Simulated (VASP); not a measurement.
ZrS, 2 atoms in the cell. The typed cell holds 2 atoms: a = 3.626 Å, b = 3.650 Å, c = 3.690 Å, α = 59.80°, β = 59.73°, γ = 60.30°.  The cell isn't the ideal one: all atoms moved at random, cell strained at random.

- Program: VASP 6.6.1
- Task: single point
- Functional: PBE
- Potentials or basis: VASP PAW PBE potentials, release 64 (Zr_sv, S)
- Cutoff: 520 eV
- k mesh: 12 × 12 × 12
- Occupations: gaussian, width 0.1 eV
- Spin: no spin polarisation
- Dipole correction: no
- Further INCAR settings: ALGO = Fast; EDIFF = 1e-06; NBANDS = 16

Potentials or basis: VASP PAW PBE potentials, release 64 (Zr_sv, S).

Run with:

```console
$ cat potpaw_PBE.64/Zr_sv/POTCAR potpaw_PBE.64/S/POTCAR > POTCAR
$ mpirun -np 1 vasp_std > vasp.out
```

Hardware: 1 thread of AMD EPYC 9R45 96-Core Processor (Zen 5) (shared host).

**Question.** Estimate the wall time of this run.

**Answer.** Wall time 8.6 min on 1 thread of AMD EPYC 9R45 96-Core Processor (Zen 5), on a shared host, peak memory 0.51 GiB. Counts: scf iterations 22, k points 868.
